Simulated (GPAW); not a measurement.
# Nb (Im-3m) in GPAW: notebook, part 2 of 2

GPAW 26.7.0.

### Step 5. Band structure, OLYP, spin-orbit coupling, no magnetisation

run.py reads:

```python
import numpy as np
import spglib
from ase import Atoms
from ase.dft.bandgap import bandgap
from ase.io import read, write
from ase.units import GPa
from gpaw import GPAW, PW, setup_paths
from gpaw.spinorbit import soc_eigenstates

setup_paths.insert(0, '.')

atoms = read('Nb.cif')
cell, positions, numbers = spglib.find_primitive(
    (atoms.cell[:], atoms.get_scaled_positions(), atoms.numbers), symprec=1e-4)
atoms = Atoms(numbers, cell=cell, scaled_positions=positions, pbc=True)

calc = GPAW(mode=PW(600),
            xc='GGA_X_OPTX+GGA_C_LYP',
            kpts={'size': (11, 11, 11), 'gamma': True},
            occupations={'name': 'fermi-dirac', 'width': 0.05},
            nbands=15,
            convergence={'density': 1e-05, 'energy': 1e-05},
            eigensolver='davidson',
            maxiter=150,
            txt='gpaw.txt')
atoms.calc = calc
energy = atoms.get_potential_energy()
forces = atoms.get_forces()
stress = atoms.get_stress()
calc.write('gs.gpw')
write('result.traj', atoms)
print(f'Energy: {energy:.6f} eV')
print('Forces (eV/A):')
print(forces.round(4))
print('Stress (GPa):', (stress / GPa).round(3))
print('Fermi level:', round(calc.get_fermi_level(), 4), 'eV')
print(f'Gap: {bandgap(calc)[0]:.4f} eV, direct: {bandgap(calc, direct=True)[0]:.4f} eV')

path = atoms.cell.bandpath('GHNGPH,PN', npoints=100, eps=1e-4)
bs_calc = calc.fixed_density(kpts=path, symmetry='off', nbands=23,
                             convergence={'bands': 'CBM+6.0', 'eigenstates': 1e-6}, txt='bands.txt')
bs = bs_calc.band_structure()
bs.write('bs.json')
print(f'Gap on the path: {bandgap(bs_calc)[0]:.4f} eV')

soc = soc_eigenstates(bs_calc, theta=90, phi=0)
np.savetxt('soc_bands.dat', soc.eigenvalues(), fmt='%.4f')
mesh = soc_eigenstates('gs.gpw', theta=90, phi=0)
np.savetxt('soc_mesh.dat', mesh.eigenvalues(), fmt='%.4f')
print('Fermi level with spin-orbit coupling:', round(mesh.fermi_level, 4), 'eV')
```

Nb.cif reads:

```cif
data_Nb
_cell_length_a 3.32790000
_cell_length_b 3.32790000
_cell_length_c 3.32790000
_cell_angle_alpha 90.00000000
_cell_angle_beta 90.00000000
_cell_angle_gamma 90.00000000
_space_group_name_H-M_alt 'Im-3m'
_space_group_name_Hall '-I 4 2 3'
_space_group_IT_number 229
loop_
_space_group_symop_operation_xyz
'x,y,z'
'-x,-y,-z'
'-y,x,z'
'y,-x,-z'
'-x,-y,z'
'x,y,-z'
'y,-x,z'
'-y,x,-z'
'x,-y,-z'
'-x,y,z'
'-y,-x,-z'
'y,x,z'
'-x,y,-z'
'x,-y,z'
'y,x,-z'
'-y,-x,z'
'z,x,y'
'-z,-x,-y'
'z,-y,x'
'-z,y,-x'
'z,-x,-y'
'-z,x,y'
'z,y,-x'
'-z,-y,x'
'-z,x,-y'
'z,-x,y'
'-z,-y,-x'
'z,y,x'
'-z,-x,y'
'z,x,-y'
'-z,y,x'
'z,-y,-x'
'y,z,x'
'-y,-z,-x'
'x,z,-y'
'-x,-z,y'
'-y,z,-x'
'y,-z,x'
'-x,z,y'
'x,-z,-y'
'-y,-z,x'
'y,z,-x'
'-x,-z,-y'
'x,z,y'
'y,-z,-x'
'-y,z,x'
'x,-z,y'
'-x,z,-y'
'x+1/2,y+1/2,z+1/2'
'-x+1/2,-y+1/2,-z+1/2'
'-y+1/2,x+1/2,z+1/2'
'y+1/2,-x+1/2,-z+1/2'
'-x+1/2,-y+1/2,z+1/2'
'x+1/2,y+1/2,-z+1/2'
'y+1/2,-x+1/2,z+1/2'
'-y+1/2,x+1/2,-z+1/2'
'x+1/2,-y+1/2,-z+1/2'
'-x+1/2,y+1/2,z+1/2'
'-y+1/2,-x+1/2,-z+1/2'
'y+1/2,x+1/2,z+1/2'
'-x+1/2,y+1/2,-z+1/2'
'x+1/2,-y+1/2,z+1/2'
'y+1/2,x+1/2,-z+1/2'
'-y+1/2,-x+1/2,z+1/2'
'z+1/2,x+1/2,y+1/2'
'-z+1/2,-x+1/2,-y+1/2'
'z+1/2,-y+1/2,x+1/2'
'-z+1/2,y+1/2,-x+1/2'
'z+1/2,-x+1/2,-y+1/2'
'-z+1/2,x+1/2,y+1/2'
'z+1/2,y+1/2,-x+1/2'
'-z+1/2,-y+1/2,x+1/2'
'-z+1/2,x+1/2,-y+1/2'
'z+1/2,-x+1/2,y+1/2'
'-z+1/2,-y+1/2,-x+1/2'
'z+1/2,y+1/2,x+1/2'
'-z+1/2,-x+1/2,y+1/2'
'z+1/2,x+1/2,-y+1/2'
'-z+1/2,y+1/2,x+1/2'
'z+1/2,-y+1/2,-x+1/2'
'y+1/2,z+1/2,x+1/2'
'-y+1/2,-z+1/2,-x+1/2'
'x+1/2,z+1/2,-y+1/2'
'-x+1/2,-z+1/2,y+1/2'
'-y+1/2,z+1/2,-x+1/2'
'y+1/2,-z+1/2,x+1/2'
'-x+1/2,z+1/2,y+1/2'
'x+1/2,-z+1/2,-y+1/2'
'-y+1/2,-z+1/2,x+1/2'
'y+1/2,z+1/2,-x+1/2'
'-x+1/2,-z+1/2,-y+1/2'
'x+1/2,z+1/2,y+1/2'
'y+1/2,-z+1/2,-x+1/2'
'-y+1/2,z+1/2,x+1/2'
'x+1/2,-z+1/2,y+1/2'
'-x+1/2,z+1/2,-y+1/2'
loop_
_atom_site_label
_atom_site_type_symbol
_atom_site_symmetry_multiplicity
_atom_site_Wyckoff_symbol
_atom_site_fract_x
_atom_site_fract_y
_atom_site_fract_z
_atom_site_occupancy
Nb1 Nb 2 a 0.0000000000 0.0000000000 0.0000000000 1
```

Potentials or basis: PAW data sets generated in the run's folder for this functional, pw.

Started as:

```bash
gpaw-setup -f GGA_X_OPTX+GGA_C_LYP Nb
OMP_NUM_THREADS=1 python run.py
```

Results (log left out):

```
Free energy             : -9.4712 eV
Pressure                : -5.5 GPa
Band gap along the path : none (metal or under the smearing width)
```

Levels at the corners of the path, in eV from the Fermi level:
| point | band 8 | band 9 | band 10 | band 11 | band 12 | band 13 | band 14 | band 15 | band 16 | band 17 |
| --- | --- | --- | --- | --- | --- | --- | --- | --- | --- | --- |
| Γ | -29.20 | -5.74 | -5.74 | 0.35 | 0.35 | 0.35 | 0.35 | 0.46 | 0.46 | 3.18 |
| H | -30.08 | -3.51 | -3.51 | -3.51 | -3.51 | 5.32 | 5.32 | 5.32 | 5.32 | 5.49 |
| N | -29.37 | -3.53 | -3.53 | -1.54 | -1.54 | 2.22 | 2.22 | 3.20 | 3.20 | 3.84 |
| Γ | -29.20 | -5.74 | -5.74 | 0.35 | 0.35 | 0.35 | 0.35 | 0.46 | 0.46 | 3.18 |
| P | -29.85 | -1.14 | -1.14 | -0.99 | -0.99 | -0.99 | -0.99 | 3.97 | 3.97 | 3.97 |
| H | -30.08 | -3.51 | -3.51 | -3.51 | -3.51 | 5.32 | 5.32 | 5.32 | 5.32 | 5.49 |
| P | -29.85 | -1.14 | -1.14 | -0.99 | -0.99 | -0.99 | -0.99 | 3.97 | 3.97 | 3.97 |
| N | -29.37 | -3.53 | -3.53 | -1.54 | -1.54 | 2.22 | 2.22 | 3.20 | 3.20 | 3.84 |

Caveat: spin-orbit coupling was added after a scalar SCF, so levels and gaps hold it while energy, forces, pressure and moments don't; this program's spin-orbit splittings come out too wide for heavy elements.

### Step 6. Equation of state, optPBE-vdW

run.py reads:

```python
from ase.eos import EquationOfState
from ase.io import Trajectory, read
from ase.units import GPa
from gpaw import GPAW, PW

atoms = read('Nb.cif')

traj = Trajectory('eos.traj', 'w')
volumes, energies = [], []
for x in [0.94, 0.96, 0.98, 1.0, 1.02, 1.04, 1.06]:
    a = atoms.copy()
    a.set_cell(atoms.cell * x**(1 / 3), scale_atoms=True)
    calc = GPAW(mode=PW(600),
                xc={'name': 'optPBE-vdW', 'backend': 'libvdwxc'},
                kpts={'size': (11, 11, 11), 'gamma': True},
                occupations={'name': 'fermi-dirac', 'width': 0.05},
                nbands=15,
                convergence={'density': 1e-05, 'energy': 1e-05},
                maxiter=150,
                txt=f'eos-{x:.2f}.txt')
    a.calc = calc
    energies.append(a.get_potential_energy(force_consistent=True))
    volumes.append(a.get_volume())
    calc.write(f'eos-{x:.2f}.gpw')
    traj.write(a)
    print(f'{x:.2f} {volumes[-1]:10.4f} A^3 {energies[-1]:14.6f} eV', flush=True)

v0, e0, B = EquationOfState(volumes, energies, eos='birchmurnaghan').fit()
print(f'V0 = {v0:.4f} A^3, E0 = {e0:.6f} eV, B0 = {B / GPa:.2f} GPa')
```

Nb.cif reads:

```cif
data_Nb
_cell_length_a 2.88204594
_cell_length_b 2.88204594
_cell_length_c 2.88204594
_cell_angle_alpha 109.47122063
_cell_angle_beta 109.47122063
_cell_angle_gamma 109.47122063
_space_group_name_H-M_alt 'P1'
_space_group_name_Hall 'P 1'
_space_group_IT_number 1
loop_
_space_group_symop_operation_xyz
'x,y,z'
loop_
_atom_site_label
_atom_site_type_symbol
_atom_site_symmetry_multiplicity
_atom_site_Wyckoff_symbol
_atom_site_fract_x
_atom_site_fract_y
_atom_site_fract_z
_atom_site_occupancy
Nb1 Nb 1 a 0.0000000000 0.0000000000 0.0000000000 1
```

Potentials or basis: GPAW PAW data sets (gpaw-data 1.2.1), pw.

Started as:

```bash
OMP_NUM_THREADS=1 python run.py
```

Output:

```text
__  _  _
 | _ |_)|_||  |
 |__||  | ||/\| - 26.7.0

Input parameters:
  mode=PW(ecut=600.0),
  convergence={'density': 1e-05, 'energy': 1e-05},
  kpts=MonkhorstPack(size=(11, 11, 11), gamma=True),
  maxiter=150,
  nbands=15,
  occupations=Occupations(name='fermi-dirac', width=0.05),
  xc=XC(name='optPBE-vdW', backend='libvdwxc')

Diagonalizing LCAO Hamiltonian
Converting LCAO to pw mode

       Nb

Atoms  # Å, Bohr magnetons
|   | symbol |        x |        y |        z |    initial magnetic moments |
|---|--------|----------|----------|----------|-----------------------------|
| 0 |     Nb | 0.000000 | 0.000000 | 0.000000 | ( 0.0000,  0.0000,  0.0000) |

Unit cell  # Å
| periodic |         x |         y |        z |  lengths |     angles |
|----------|-----------|-----------|----------|----------|------------|
|      yes |  2.823212 |  0.000000 | 0.000000 | 2.823212 | 109.471221 |
|      yes | -0.941071 |  2.661750 | 0.000000 | 2.823212 | 109.471221 |
|      yes | -0.941071 | -1.330875 | 2.305143 | 2.823212 | 109.471221 |
[... 171 lines left out ...]
|iter:   3| |  -28.851573 | -1.63 | -1.10 |
|iter:   4| |  -28.854120 | -3.01 | -1.84 |
|iter:   5| |  -28.855898 | -3.90 | -2.17 |
|iter:   6| |  -28.855912 | -5.70 | -3.34 |
|iter:   7| |  -28.855915c| -6.54 | -3.78 |
|iter:   8| |  -28.855915c| -8.26c| -5.26c|

Converged in 8 steps
Energy contributions relative to reference atoms: (reference = -103906.147789)

Energy contributions:
  Kinetic:           7.429658
  Coulomb:         -10.701615
  Zero:             -0.107172
  External:          0.000000
  Xc:              -25.468837
  Entropy:          -0.015896
  Spinorbit:         0.000000
  ----------------------------
  Free energy:     -28.863862
  Extrapolated:    -28.855915

dipole moment: (-3.434773, -4.857502, -8.413441)  # |e|*Ang

Fermi level: 11.889
Eigenvalues  # (at kpt = [0.000, 0.000, 0.000])
| band index |      eig [eV] | occ [0-2] |
|------------|---------------|-----------|
|          0 |       -42.489 |     2.000 |
|          1 |       -17.787 |     2.000 |
|          2 |       -17.787 |     2.000 |
|          3 |       -17.787 |     2.000 |
|          4 |         6.045 |     2.000 |
|          5 |        12.243 |     0.002 |
|          6 |        12.243 |     0.002 |
|          7 |        12.243 |     0.002 |
|          8 |        15.259 |     0.000 |
|          9 |        15.259 |     0.000 |
|         10 |        26.563 |     0.000 |
|         11 |        26.563 |     0.000 |
|         12 |        26.563 |     0.000 |
|        ... |               |           |
|         14 |        37.503 |     0.000 |

No gap
No difference between direct/indirect transitions
# Writing to eos-0.94.gpw (mode='')
```

stdout:

```text
0.94    17.3224 A^3     -28.863862 eV
0.96    17.6910 A^3     -28.886426 eV
0.98    18.0595 A^3     -28.899596 eV
1.00    18.4281 A^3     -28.904321 eV
1.02    18.7967 A^3     -28.901308 eV
1.04    19.1652 A^3     -28.891182 eV
1.06    19.5338 A^3     -28.874560 eV
V0 = 18.4627 A^3, E0 = -28.904370 eV, B0 = 167.42 GPa
```

eos-0.98.txt:

```text
SCF iterations
|iter     | |      energy | eigst |  dens |
|---------|-|-------------|-------|-------|
|iter:   1| |  -29.393142 | -0.05 |       |
|iter:   2| |  -29.305054 | -2.64 | -1.05 |
|iter:   3| |  -28.887441 | -1.59 | -1.09 |
|iter:   4| |  -28.889952 | -3.00 | -1.82 |
|iter:   5| |  -28.891723 | -3.87 | -2.15 |
|iter:   6| |  -28.891737 | -5.62 | -3.30 |
|iter:   7| |  -28.891741c| -6.50 | -3.73 |
|iter:   8| |  -28.891741c| -8.14c| -5.22c|

Converged in 8 steps
Energy contributions relative to reference atoms: (reference = -103906.147789)

Energy contributions:
  Kinetic:           4.358055
  Coulomb:          -8.369305
  Zero:             -0.099774
  External:          0.000000
  Xc:              -24.772863
  Entropy:          -0.015709
  Spinorbit:         0.000000
  ----------------------------
  Free energy:     -28.899596
  Extrapolated:    -28.891741

dipole moment: (-3.484415, -4.927706, -8.535038)  # |e|*Ang

Fermi level: 11.281
Eigenvalues  # (at kpt = [0.000, 0.000, 0.000])
| band index |      eig [eV] | occ [0-2] |
|------------|---------------|-----------|
|          0 |       -43.143 |     2.000 |
|          1 |       -18.534 |     2.000 |
|          2 |       -18.534 |     2.000 |
|          3 |       -18.534 |     2.000 |
|          4 |         5.507 |     2.000 |
|          5 |        11.653 |     0.001 |
|          6 |        11.653 |     0.001 |
|          7 |        11.653 |     0.001 |
|          8 |        14.531 |     0.000 |
|          9 |        14.531 |     0.000 |
|         10 |        25.829 |     0.000 |
|         11 |        25.829 |     0.000 |
|         12 |        25.829 |     0.000 |
|        ... |               |           |
|         14 |        36.265 |     0.000 |

No gap
No difference between direct/indirect transitions
# Writing to eos-0.98.gpw (mode='')
```

What came out:

```
Equilibrium volume                      : 18.46 Å³/atom
Bulk modulus                            : 167 GPa
Pressure derivative of the bulk modulus : 3.5
```

Energy against volume, from the lowest point:
| volume (Å³/atom) | energy (meV/atom) |
| --- | --- |
| 17.322 | 40.46 |
| 17.691 | 17.89 |
| 18.060 | 4.73 |
| 18.428 | 0.00 |
| 18.797 | 3.01 |
| 19.165 | 13.14 |
| 19.534 | 29.76 |

Caveat: the PAW data sets were made with another functional, which shifts forces and pressure a little.

### Step 7. The runs side by side

| task | level | potentials or basis | spin | k mesh | data set | band path | band points | eigensolver | spin axis theta (degrees) | mesh quality | V0 of scaled cells (Å³/atom) | B0 (GPa) |
| --- | --- | --- | --- | --- | --- | --- | --- | --- | --- | --- | --- | --- |
| equation of state | BEEF-vdW | GPAW PAW data sets (gpaw-data 1.2.1), pw | off | 11 × 11 × 11 | - | - | - | - | - | not flagged | 18.32 | 173 |
| equation of state | PBE | GPAW PAW data sets (gpaw-data 1.2.1), other valence, pw | off | 11 × 11 × 11 | Nb 5 | - | - | - | - | not flagged | 18.30 | 176 |
| band structure | LDA | the program's PAW data sets (release 1.2.1) made for this functional, pw | non-collinear, zero start, SOC | 5 × 5 × 5 | - | GHNGPH,PN | 100 | - | - | coarse | - | - |
| band structure | OLYP | PAW data sets generated in the run's folder for this functional, pw | SOC, no magnetisation | 11 × 11 × 11 | - | GHNGPH,PN | 100 | davidson | 90 | not flagged | - | - |
| equation of state | optPBE-vdW | GPAW PAW data sets (gpaw-data 1.2.1), pw | off | 11 × 11 × 11 | - | - | - | - | - | not flagged | 18.46 | 167 |

Alike in all rows: cell as given; cutoff (eV) 600; smearing fermi-dirac 0.05 eV.

Caveats: some runs use coarse meshes; the PAW data sets were made with another functional, which shifts forces and pressure a little (some runs); this program's spin-orbit splittings come out too wide for heavy elements (some runs); spin-orbit coupling was added after a scalar SCF, so levels and gaps hold it while energy, forces, pressure and moments don't (some runs).

Total energies depend on the potentials used, so only differences within one code and one set of settings carry meaning.

### Step 8. Against experiment

Step 2. Against the measured bulk modulus of Nb, 169 GPa (quoted in “Pressure effects on the electronic structure and superconductivity of (TaNb)0.67(HfZrTi)0.33 high entropy alloy”, 2019, arxiv:1910.08312), the calculated 173 GPa is off by +2.1 %. The fit is for a static lattice scaled at fixed shape and fixed fractional positions.

Step 3. A measured bulk modulus of Nb is 169 GPa (quoted in “Pressure effects on the electronic structure and superconductivity of (TaNb)0.67(HfZrTi)0.33 high entropy alloy”, 2019, arxiv:1910.08312); the calculated 176 GPa misses it by +4.3 %. The fit is for a static lattice scaled at fixed shape and fixed fractional positions.

Step 6. Against the measured bulk modulus of Nb, 169 GPa (quoted in “Pressure effects on the electronic structure and superconductivity of (TaNb)0.67(HfZrTi)0.33 high entropy alloy”, 2019, arxiv:1910.08312), the calculated 167 GPa is off by -0.9 %. The fit is for a static lattice scaled at fixed shape and fixed fractional positions.
